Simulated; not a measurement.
CaC2 (Immm) from a database of computed structures, relaxed with r2SCAN, was run under altered settings. All numbers are computed, without spin polarisation but where a row says otherwise.

```
Ca C
1.0
    -1.88934    2.43537    2.66495
     1.88934   -2.43537    2.66495
     1.88934    2.43537   -2.66495
Ca C
1 2
Cartesian
  0.0000 0.0000 0.0000
  1.8893 1.8110 0.0000
  0.0000 0.6243 2.6649
```

The base run's other keys:
```yaml
kpoints:
  mp_grid: { grid: [6, 6, 6] }
hamiltonian:
  xc: pbe
scf:
  occupations: { method: fixed }
  n_extra_bands: 4
```

It takes 6 iterations with 951 plane waves at 420 eV and 46 k points, and leaves a mean stress of +1.35 GPa. The gap over this mesh is 2.440 eV. It ran on 4 threads of Arm Neoverse N1, on a shared host.

Outcomes, with energy and stress as changes against the base:
```tsv
setting	outcome	ΔF (meV/atom)	Δ mean stress (GPa)	gap on the mesh (eV)	iterations	wall time
scf.mixing.beta: 0.05	converged	0.0	0.00	2.440	7	1.1 s
kpoints.mp_grid.grid: [3, 3, 3]	converged	+4.2	+0.09	2.561	6	0.46 s
scf.occupations: cold 0.05	converged	0.0	0.00	2.440	5	0.94 s
basis.ecutwfc: 750	converged	-2.3	-0.01	2.440	6	1.9 s
basis.ecutwfc: 600	converged	-2.0	-0.01	2.440	6	1.4 s
scf.occupations: fermi_dirac 0.05	converged	0.0	0.00	2.440	6	1 s
hamiltonian.xc: pbesol	converged	–	-2.25	2.356	6	1 s
accuracy: low	converged	0.0	0.00	2.440	6	0.98 s
scf.n_extra_bands: 24	converged	0.0	0.00	2.440	6	1.5 s
scf.occupations: methfessel_paxton 0.05	converged	0.0	0.00	2.440	5	0.95 s
scf.occupations: cold 0.001	converged	0.0	0.00	2.440	5	0.95 s
hamiltonian.dispersion: rvv10	refused	–	–	–	–	0.03 s
```
A dash marks a value that wasn't obtained or can't be compared. Stress is positive in compression. The base took 1.3 s.

- kpoints.mp_grid.grid: [3, 3, 3]. The free energy moves by +4.2 meV an atom, the mean stress by +0.09 GPa and the gap on the mesh by +0.121 eV (to 2.561). The gap changes mostly because other points are sampled; a mesh that misses a band edge overestimates it. The mesh is too coarse.
- basis.ecutwfc: 750. 2269 plane waves in place of 951. The free energy moves by -2.3 meV an atom, the mean stress by -0.01 GPa and the gap on the mesh by 0.000 eV (to 2.440). The base cutoff was converged to that degree.
- basis.ecutwfc: 600. 1641 plane waves in place of 951. The free energy moves by -2.0 meV an atom, the mean stress by -0.01 GPa and the gap on the mesh by 0.000 eV (to 2.440). The base cutoff was converged to that degree.
- hamiltonian.xc: pbesol. The mean stress moves by -2.25 GPa and the gap on the mesh by -0.084 eV (to 2.356). It's another functional on the same cell, so totals aren't comparable.
- hamiltonian.dispersion: rvv10. The program doesn't start. Error: inconsistent input (hamiltonian.dispersion, hamiltonian.xc): `dispersion: rvv10` has no transferable b for PBE exchange — Sabatini et al. (2013) fitted b=6.3 to rPW86, and the PBE refits of Peng & Perdew (2017) are task-dependent (b=6.6 S22 / b=10.0 layered). Use `xc: {exchange: rpw86, correlation […]

Within 1 meV an atom, 0.1 GPa and 0.005 eV of the base stay: scf.mixing.beta: 0.05; scf.occupations: cold 0.05; scf.occupations: fermi_dirac 0.05; accuracy: low; scf.n_extra_bands: 24; scf.occupations: methfessel_paxton 0.05; scf.occupations: cold 0.001.
